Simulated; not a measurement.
# MoSe4: reference runs

How does MoSe4 come out in PBE? The cell is run as given.

Program: an electronic-structure code. These are calculated values, not measurements. Logs are shortened: lines on timing, memory, paths and dates and some standing lists are left out, and cuts for length are marked.

## Step 1: The cell of the first run

The cell holds a slab with vacuum, 5 atoms: a = 3.320 Å, b = 3.320 Å, c = 46.875 Å, α = 90.00°, β = 90.00°, γ = 120.00°.

## Step 2: Single point, PBE (the (0 0 1) slab of MoSe2, cut from the database cell, not relaxed)

Input file input.yaml:

```yaml
crystal:
  lattice:
    - [3.3203649265, 0.0, 0.0]
    - [-1.6601824632, 2.8755203762, 0.0]
    - [0.0, 0.0, 46.8749169045]
  atoms:
    - { symbol: Se, position: [0.33333333, 0.66666666, 0.1600002836] }
    - { symbol: Se, position: [0.33333333, 0.66666666, 0.4647189922] }
    - { symbol: Mo, position: [0.0, 0.0, 0.5] }
    - { symbol: Se, position: [0.33333333, 0.66666666, 0.5352810078] }
    - { symbol: Se, position: [0.33333333, 0.66666666, 0.8399997164] }
hamiltonian:
  xc: pbe
  pseudopotentials: { kind: paw }
kpoints:
  mp_grid: { grid: [9, 9, 1] }
scf:
  occupations: { method: fermi_dirac, width: 0.05 }
output:
  forces: true
  eigenvalues: true
efield:
  axis: 3
  dipole_correction: true
  ramp_width: 0.04
```

Potentials or basis: built-in PAW.

On the command line:

```sh
$ dft run input.yaml --threads 4 --pin off --max-ram 11264MiB --backend cpu --events-out ev --progress --plain --runs-dir out
```

What it wrote:

```text
Warning: RAYON_NUM_THREADS=4 ignored (pool sized by the plan → 4); use --threads N
Engine: dft, aarch64-unknown-linux-gnu
Pseudopotentials: kind: paw
Pseudopotential: Se, paw, valence charge 16, recommended cutoff 420 eV (normal), Se.paw
Pseudopotential: Mo, paw, valence charge 14, recommended cutoff 420 eV (normal), Mo.paw
Functional definition: PBE
  parameter kappa = 0.804
  parameter beta = 0.06672455060314922
  exchange = pbe_x(kappa = kappa, mu = beta*pi^2/3)
  correlation = pbe_c(beta = beta)
Crystal: 5 atoms, lattice volume = 447.551 Å³
Basis set: ecut = 420 eV, 8881 PW (Γ), exchange–correlation on 48×48×640 points (8 copies of the dense FFT grid, shifted against one another)
Bands: 47, of which v1, the nominal top of the filled ones, is band 39 counted from 1 (38 counted from 0)
Symmetry: 6 space group operations
k-points: 12 of 81 (time reversal used)
Non-local potential: Se, projectors of the file, l = 0: 2, l = 1: 2, l = 2: 3, l = 3: 1
Non-local potential: Mo, projectors of the file, l = 0: 3, l = 1: 2, l = 2: 2, l = 3: 1
PAW form: soft (Blöchl's): semilocal exchange-correlation on the pseudo side does not see the compensation charge
PAW one-centre angular grid: Se, 590 points (default); XC on 64 Gauss nodes
PAW one-centre angular grid: Mo, 590 points (default); XC on 64 Gauss nodes
Initial density: superposition of atomic densities (neutral atoms: chi_scale 0, normalization atom), corrected by the library's trained network
Initial wavefunctions: pseudopotential atomic-orbital guess
Functional: x = pbe(κ = 0.804, μ = 0.2195149727645171), c = pbe(β = 0.06672455060314922)
SCF iter   1: F=—  HF=-26833.061819 eV  |F-HF|=—  |Δ(HF+E_count)|=         —  Δρ=2.59e-2  dr2=2.12e2  ethr=1.77e-3  p=0.000 e·Å  D=3.39e-14 V/Å  ΔV_dip=-0.00 eV  dr2_dipole=7.40e-8  V_vac-E_F(+/−)=6.04/6.04 eV  ⟨swp⟩=7.8  Hψ=2083  notcnv=0  defer=8
efield: sawtooth ramp at fractional position 0.9800 (placed from the atoms, in the widest stretch of the axis that holds none; the zero of the levels goes with the place), width 0.0400; the density the first Hamiltonian is built on has a dipole p = 0.000 e·Å; the dipole correction subtracts the counter field D = 3.39e-14 V/Å, which shifts the + side's vacuum level by -0.00 eV against the − side's; the planar-averaged density in the ramp window peaks in size at 8.7e-5 e/Å³
preconditioner: auto → LDOS  [metal: Δε(μ)=0.073 eV  Ē_g=8.187 eV  σ=0.050 eV  W_gap=0.33  n_scr=30 (ndim 8)  ℏωp=9.6 eV  f_vac=0.687  D(μ)=7.30/eV (n_scr^D=24)  β→1.0]
SCF iter   2: F=—  HF=-26831.984191 eV  |F-HF|=—  |Δ(HF+E_count)|=    1.08e0  Δρ=1.48e-2  dr2=1.36e0  ethr=1.77e-3  p=-0.000 e·Å  D=-4.08e-6 V/Å  ΔV_dip=0.00 eV  dr2_dipole=1.55e-12  V_vac-E_F(+/−)=6.77/6.77 eV  ⟨swp⟩=2.0  Hψ=874  notcnv=0  defer=24
SCF iter   3: F=—  HF=-26831.775398 eV  |F-HF|=—  |Δ(HF+E_count)|=   2.09e-1  Δρ=4.88e-3  dr2=2.84e-1  ethr=1.74e-3  p=-0.000 e·Å  D=-3.41e-6 V/Å  ΔV_dip=0.00 eV  dr2_dipole=3.01e-7  V_vac-E_F(+/−)=6.65/6.65 eV  ⟨swp⟩=2.0  Hψ=670  notcnv=0  defer=24
SCF iter   4: F=—  HF=-26831.762483 eV  |F-HF|=—  |Δ(HF+E_count)|=   1.29e-2  Δρ=1.56e-3  dr2=7.85e-2  ethr=3.64e-4  p=-0.000 e·Å  D=-1.36e-6 V/Å  ΔV_dip=0.00 eV  dr2_dipole=4.72e-7  V_vac-E_F(+/−)=6.55/6.55 eV  ⟨swp⟩=2.0  Hψ=651  notcnv=0  defer=24
SCF iter   5: F=—  HF=-26831.758674 eV  |F-HF|=—  |Δ(HF+E_count)|=   3.81e-3  Δρ=7.94e-4  dr2=5.49e-2  ethr=1.01e-4  p=-0.000 e·Å  D=-1.30e-6 V/Å  ΔV_dip=0.00 eV  dr2_dipole=1.56e-7  V_vac-E_F(+/−)=6.54/6.54 eV  ⟨swp⟩=2.0  Hψ=699  notcnv=0  defer=24
SCF iter   6: F=—  HF=-26831.760056 eV  |F-HF|=—  |Δ(HF+E_count)|=   1.38e-3  Δρ=2.00e-4  dr2=7.08e-3  ethr=7.03e-5  p=-0.000 e·Å  D=-7.28e-7 V/Å  ΔV_dip=0.00 eV  dr2_dipole=1.30e-7  V_vac-E_F(+/−)=6.49/6.49 eV  ⟨swp⟩=1.2  Hψ=574  notcnv=0  defer=24
SCF iter   7: F=—  HF=-26831.759895 eV  |F-HF|=—  |Δ(HF+E_count)|=   1.61e-4  Δρ=1.29e-4  dr2=3.26e-3  ethr=9.08e-6  p=-0.000 e·Å  D=-4.66e-7 V/Å  ΔV_dip=0.00 eV  dr2_dipole=3.90e-9  V_vac-E_F(+/−)=6.48/6.48 eV  ⟨swp⟩=1.2  Hψ=594  notcnv=0  defer=24
SCF iter   8: F=—  HF=-26831.759953 eV  |F-HF|=—  |Δ(HF+E_count)|=   5.75e-5  Δρ=8.24e-5  dr2=1.61e-3  ethr=4.18e-6  p=-0.000 e·Å  D=-3.09e-7 V/Å  ΔV_dip=0.00 eV  dr2_dipole=3.35e-8  V_vac-E_F(+/−)=6.47/6.47 eV  ⟨swp⟩=1.2  Hψ=554  notcnv=0  defer=24
SCF iter   9: F=—  HF=-26831.759933 eV  |F-HF|=—  |Δ(HF+E_count)|=   1.93e-5  Δρ=5.83e-5  dr2=9.75e-4  ethr=2.07e-6  p=-0.000 e·Å  D=-1.30e-7 V/Å  ΔV_dip=0.00 eV  dr2_dipole=1.48e-7  V_vac-E_F(+/−)=6.47/6.47 eV  ⟨swp⟩=1.7  Hψ=559  notcnv=0  defer=23
SCF iter  10: F=—  HF=-26831.759921 eV  |F-HF|=—  |Δ(HF+E_count)|=   1.21e-5  Δρ=6.95e-5  dr2=2.80e-4  ethr=1.25e-6  p=-0.000 e·Å  D=-2.36e-7 V/Å  ΔV_dip=0.00 eV  dr2_dipole=3.48e-5  V_vac-E_F(+/−)=6.47/6.47 eV  ⟨swp⟩=1.6  Hψ=553  notcnv=0  defer=23
SCF iter  11: F=—  HF=-26831.759891 eV  |F-HF|=—  |Δ(HF+E_count)|=   2.98e-5  Δρ=1.31e-5  dr2=1.52e-5  ethr=3.58e-7  p=0.000 e·Å  D=5.96e-8 V/Å  ΔV_dip=-0.00 eV  dr2_dipole=3.80e-7  V_vac-E_F(+/−)=6.47/6.47 eV  ⟨swp⟩=2.0  Hψ=609  notcnv=0  defer=23
SCF iter  12: F=—  HF=-26831.759841 eV  |F-HF|=—  |Δ(HF+E_count)|=   5.08e-5  Δρ=5.40e-6  dr2=4.44e-7  ethr=1.95e-8  p=0.000 e·Å  D=1.41e-7 V/Å  ΔV_dip=-0.00 eV  dr2_dipole=3.96e-10  V_vac-E_F(+/−)=6.47/6.47 eV  ⟨swp⟩=2.0  Hψ=650  notcnv=0  defer=23
SCF iter  13: F=-26831.759841 eV  HF=-26831.759841 eV  |F-HF|=1.38e-7  |Δ(HF+E_count)|=   1.32e-7  Δρ=2.46e-6  dr2=5.83e-8  ethr=1.28e-10  p=-0.000 e·Å  D=-3.14e-9 V/Å  ΔV_dip=0.00 eV  dr2_dipole=2.85e-10  V_vac-E_F(+/−)=6.47/6.47 eV  ⟨swp⟩=18.8  Hψ=2604  notcnv=0
SCF 1 converged in 13 iterations: F = -26831.759841 eV  dr2 = 5.83e-8
SCF converged after 13 iterations
Free energy (F): -26831.759841 eV
Harris-Foulkes:  -26831.759841 eV  (|F-HF|=1.38e-7)
Internal energy: -26831.705865 eV  (E = F + TS)
E sigma→0 (E₀):  -26831.732853 eV
Entropy (-TS):   -0.053976 eV (-10.795 meV/atom)
Fermi energy:    -2.137811 eV
Dipole field:    D = -0.000015 V/Å  (p = -0.000038 e·Å, saw-weighted, corrected)
Work function:   Φ+ = 6.4707 eV   Φ− = 6.4699 eV
Levels:          The Fermi level and band energies are counted from a zero that moves with the ramp; work functions are not
--- Per-component energies (eV) ---
  E_band       = -2545.844864
  E_kinetic    = 904.114043
  E_local      = -84355.075179  (includes V_loc(G=0)·N_el)
  E_nonlocal   = -2236.387816
  E_hartree    = 41514.002619
  E_xc         = -593.865314
  E_vxc        = -612.938811  (∫ρ·V_xc dr)
  E_paw        = -10849.091877  (= ΣΔE_a)
  E_vpaw       = 726.452513  (= ΣTr[D̂ρ^β])
  E_aug_tail   = -0.002299  (compensation charges beyond the density's cutoff)
  E_efield     = 0.000000  (sawtooth field / dipole correction)
  E_vefield    = 0.000000  (∫n·V_field dr)
  E_ewald      = 28784.599959
  E_smearing   = -0.053976  (= −TS)
  E_closure    = 0.000000  (closes the sum)
  Σ components = -26831.759841   (vs F -26831.759841, Δ=0.00e0)
--- Forces (eV/Å), atoms counted from 1 ---
  atom   1  Se     0.00000000     0.00000000     0.00026742
  atom   2  Se    -0.00000000     0.00000000    -0.25466729
  atom   3  Mo     0.00000000    -0.00000000    -0.00005190
  atom   4  Se     0.00000000     0.00000000     0.25467965
  atom   5  Se    -0.00000000    -0.00000000    -0.00026717
  max |Σ_I F_I| component: 3.93e-5 eV/Å
--- Band table (eV; the first three rows and the last of 12) ---
  k-point 0: bands = ["-63.0289", "-49.8690", "-49.8690", "-49.8689", "-49.8689", "-49.6635", "-49.6635", "-49.6634", "-49.6634", "-49.5971", "-49.5971", "-49.5616", "-49.5616", "-49.5612", "-49.5612", "-49.5193", "-49.5193", "-49.5182", "-49.5182", "-49.5028", "-49.5004", "-37.1679", "-37.0136", "-37.0136", "-16.3868", "-15.3468", "-14.8439", "-14.8439", "-7.5823", "-4.3959", "-4.3959", "-3.9492", "-3.8216", "-3.8216", "-3.3993", "-3.3993", "-2.3902", "-0.0861", "-0.0861", "-0.0861", "-0.0861", "0.6478", "0.6478", "0.9099", "0.9099", "2.6443", "3.0250"]
  k-point 1: bands = ["-63.0264", "-49.8689", "-49.8689", "-49.8686", "-49.8686", "-49.6636", "-49.6636", "-49.6635", "-49.6635", "-49.5969", "-49.5969", "-49.5615", "-49.5612", "-49.5611", "-49.5608", "-49.5193", "-49.5193", "-49.5184", "-49.5182", "-49.5026", "-49.5002", "-37.1616", "-37.0424", "-37.0201", "-16.2241", "-15.2600", "-14.7108", "-14.7108", "-7.3844", "-4.8060", "-4.4698", "-4.2312", "-3.6765", "-3.6765", "-3.6592", "-3.1514", "-2.4643", "-0.9880", "-0.9880", "-0.2776", "-0.2776", "0.2587", "0.2911", "0.6660", "0.8938", "3.0310", "3.2580"]
  k-point 2: bands = ["-63.0202", "-49.8689", "-49.8689", "-49.8676", "-49.8676", "-49.6639", "-49.6639", "-49.6636", "-49.6636", "-49.5963", "-49.5963", "-49.5614", "-49.5612", "-49.5599", "-49.5596", "-49.5195", "-49.5194", "-49.5190", "-49.5184", "-49.5020", "-49.4996", "-37.1456", "-37.1148", "-37.0367", "-15.7784", "-15.0232", "-14.3417", "-14.3417", "-6.9391", "-5.6715", "-5.2943", "-4.1962", "-3.7965", "-3.3649", "-3.2721", "-3.2721", "-2.8337", "-2.7507", "-2.7507", "-0.7106", "-0.7106", "-0.2817", "0.1730", "0.2339", "1.3568", "3.6562", "3.9028"]
  k-point 11: bands = ["-63.0052", "-49.8670", "-49.8670", "-49.8670", "-49.8670", "-49.6642", "-49.6642", "-49.6642", "-49.6642", "-49.5950", "-49.5950", "-49.5597", "-49.5590", "-49.5588", "-49.5587", "-49.5207", "-49.5199", "-49.5192", "-49.5187", "-49.5008", "-49.4982", "-37.1978", "-37.1654", "-37.1070", "-14.4209", "-14.2952", "-13.1845", "-13.1845", "-7.2069", "-6.6816", "-6.1466", "-5.5998", "-5.0905", "-4.3588", "-4.3588", "-4.3588", "-4.3588", "-4.2621", "-2.2086", "-1.9791", "-1.9791", "-0.7791", "0.4605", "0.8840", "2.1797", "4.3683", "4.7007"]
```

Wall time 5.9 s (4 threads of Arm Neoverse V2, shared host); peak memory 0.87 GiB.

What came out:

| Property | Result |
| --- | --- |
| Free energy | -26831.7598 eV |
| Largest force | 0.255 eV/Å |
| Band gap on the k mesh | none (metal or under the smearing width) |
| Work function of the upper face | 6.47 eV |
| Work function of the lower face | 6.47 eV |
| Dipole across the slab | 0.000 e·Å |

Forces in eV/Å, atoms in the order of the input:
```
Se   0.000  0.000  0.000
Se   0.000  0.000 -0.255
Mo   0.000  0.000  0.000
Se   0.000  0.000  0.255
Se   0.000  0.000  0.000
```
